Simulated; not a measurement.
Free-standing chains of the atoms of CrN, named by their start (strip: triangular double chain, ladder: square double chain); atoms and period are relaxed, and energies count from relaxed bulk CrN (Fm-3m, 8.91 Å³/atom, gap on the mesh 0.00 eV).

Theory: DFT PBE, scalar-relativistic, plane waves, PAW.

Cutoff 420 eV; k points 1×1×32 on the computed 2-atom cell (Γ-centred); Gaussian smearing, width 0.05 eV; collinear spin from starting moments 2.34 0.5 μB.

Start (strip chain):

```
Cr N
1.0
    10.70000    0.00000    0.00000
     0.00000    9.30000    0.00000
     0.00000    0.00000    1.97781
Cr N
1 1
Direct
  0.42153 0.50000 0.00000
  0.57847 0.50000 0.50000
```

Give the relaxed structure and its energy.

The free energy falls by 1536 meV/atom. It ends far from its start (an atom moved by over half a bond, or the period changed much).

```
excess energy (eV per host atom)                      : 1.435
period (Å)                                            : 3.229
gap on the mesh (eV)                                  : 0
highest filled level or Fermi level under vacuum (eV) : 4.93
size of the moment (μB per cell)                      : 3.00
```

Relaxed structure:
```
CELL_PARAMETERS angstrom
10.70000 0.00000 0.00000
0.00000 9.30000 0.00000
0.00000 0.00000 3.22871
ATOMIC_POSITIONS crystal
Cr 0.47019 0.50000 0.00000
N 0.52981 0.50000 0.50000
```

The cell holds one magnetic atom, so it can only be ferromagnetic; an antiferromagnetic order may lie lower.

Each run keeps its start's symmetry and one magnetic start, so lower states can exist.

Time: 4.1 min on 2 threads of Arm Neoverse V2 (shared host), peak memory 0.58 GiB.